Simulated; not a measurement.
TlCl: convergence with cutoff

The system is TlCl.

```
Tl Cl
1.0
     0.00000    3.21955    3.21955
     3.21955    0.00000    3.21955
     3.21955    3.21955    0.00000
Tl Cl
1 1
Direct
  0.00000 0.00000 0.00000
  0.50000 0.50000 0.50000
```

The cell comes from a database or a generator and needn't be the stable form of this composition.

```yaml
Program: an electronic-structure code
Task: convergence study
Functional: PBE
Potentials_or_basis: all-electron LAPW, scalar-relativistic
Cutoff: 80 eV
Density_cutoff: 320 eV
Basis_error_allowed: 0.001 eV/atom
k_mesh: 7 × 7 × 7
Occupations: fermi-dirac, width 0.05 eV
Spin: no spin polarisation
```

These are the settings of the first run; the series varies cutoff, with any setting tied to it.

Hardware: 1 thread of Arm Neoverse V1 (shared host).

| cutoff | energy less the tightest run, at zero smearing (meV/atom) | pressure (GPa) | SCF cycles | CPU time (s) | peak memory (GiB) |
| --- | --- | --- | --- | --- | --- |
| 80 eV | 32.20 | 1.04 | 7 | 3.6 | 0.24 |
| 110 eV | 4.11 | 0.89 | 7 | 4.4 | 0.25 |
| 140 eV | 0.66 | 0.87 | 7 | 5.1 | 0.26 |
| 180 eV | 0.06 | 0.87 | 7 | 6.6 | 0.27 |
| 230 eV | 0.01 | 0.87 | 7 | 8.6 | 0.3 |
| 290 eV | 0.00 | 0.87 | 7 | 12 | 0.36 |
| 360 eV | 0.00 | 0.87 | 7 | 17 | 0.45 |
| 450 eV | 0.00 | 0.87 | 7 | 26 | 0.58 |
| 560 eV | 0.00 | 0.87 | 7 | 38 | 0.79 |

Against the tightest run, the energy stays within 1 meV/atom from 140 eV on; the pressure stays within 0.1 GPa from 110 eV on. The tightest run that finished is the yardstick and may itself not be fully converged.
